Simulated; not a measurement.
Input and command of a plane-wave DFT calculation:

```yaml
crystal:
  lattice:
    - [0.0, 3.215, 3.215]
    - [3.215, 0.0, 3.215]
    - [3.215, 3.215, 0.0]
  atoms:
    - { symbol: Mg, position: [0.25, 0.25, 0.25] }
    - { symbol: Mg, position: [0.75, 0.75, 0.75] }
    - { symbol: Fe, position: [0.0, 0.0, 0.0] }
    - { symbol: H, position: [0.758, 0.242, 0.242] }
    - { symbol: H, position: [0.242, 0.758, 0.242] }
    - { symbol: H, position: [0.242, 0.758, 0.758] }
    - { symbol: H, position: [0.758, 0.242, 0.758] }
    - { symbol: H, position: [0.242, 0.242, 0.758] }
    - { symbol: H, position: [0.758, 0.758, 0.242] }
basis:
  ecutwfc: 420
kpoints:
  mp_grid: { grid: [8, 8, 8] }
hamiltonian:
  xc: pbesol
scf:
  occupations: { method: gaussian, width: 0.02 }
output:
  forces: true
  stress: true
  eigenvalues: true
relax:
  adjacent_minimum: "off"
  f_tol: 0.01
  max_steps: 80
  cell: { stress_tol: 0.05 }
```

```bash
dft run input.yaml --threads 1 --pin off --max-ram 2560MiB --backend cpu --events-out ev --progress --plain --runs-dir out
```

Processor: AMD EPYC (Zen 3), 1 thread, on a host shared with other jobs.

**Question.** Estimate time, memory and problem size.

**Answer.** About 53 s on 1 thread of AMD EPYC (Zen 3), on a shared host, peak memory 0.4 GiB. It solves 30 bands at 29 k points (the mesh reduced by symmetry) with about 1243 plane waves (on the last cell), in 43 SCF iterations over 7 ionic steps.
